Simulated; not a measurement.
## CuO (Tenorite) under changes of volume

One of the cells (10.163 Å³/atom); the others are scaled copies at fixed shape and fractional positions:

```
Cu O
1.0
     2.34465   -1.71340    0.00000
     2.34465    1.71340    0.00000
    -0.86055    0.00000    5.05944
Cu O
2 2
Cartesian
  0.7420 -0.8457 2.5297
  1.1723 0.8457 0.0000
  1.6421 0.2841 3.8133
  2.0724 -0.2841 1.2836
```

- Program: an electronic-structure code
- Functional: LDA
- Potentials or basis: built-in PAW
- Cutoff: 420 eV (not typed: the program's choice for these potentials)
- k mesh: 10 × 10 × 5
- Occupations: fermi-dirac, width 0.05 eV
- Spin: no spin polarisation

```tsv
volume (Å³/atom)	energy over the lowest point (meV/atom)	pressure (GPa)	largest force (eV/Å)
9.553	0.00	2.0	0.858
9.756	0.23	-2.3	0.806
9.959	?	?	?
10.163	15.73	-9.6	0.790
10.366	29.86	-12.6	0.792
10.569	47.62	-15.3	0.799
10.772	68.55	-17.7	0.809
```

Question: What does the run at 9.959 Å³/atom give?

Answer: Energy over the lowest point 5.70 meV/atom; pressure -6.1 GPa; largest force 0.794 eV/Å.

Worked out: A Birch-Murnaghan fit of order 3 (a polynomial in V^(-2/3)) to the other rows has its minimum at 9.65 Å³/atom with B0 = V·E''(V) = 208 GPa and B' = 4.7 at fixed shape and positions, which overstates the stiffness. It gives 5.65 meV/atom at 9.959 Å³/atom, against the run's 5.70, and -dE/dV = -6.2 GPa, against -6.1.

Energies are extrapolated to zero smearing.

Caveats: the run has no spin polarisation; the PAW data sets come from PBE, with cores solved anew for the run's functional, which leaves a small shift of forces and pressure.

Run times: 7 timed runs behind this (LDA single point; inputs of 4 atoms) needed 6.2 to 7.7 s of wall time each (median 6.9 s), on 2 threads of AMD EPYC 7R13 (Zen 3). Launch command: `dft run input.yaml --threads 2 --pin off --max-ram 5632MiB --backend cpu --events-out ev --progress --plain --runs-dir out`. The hosts were shared, and the program was a development build.
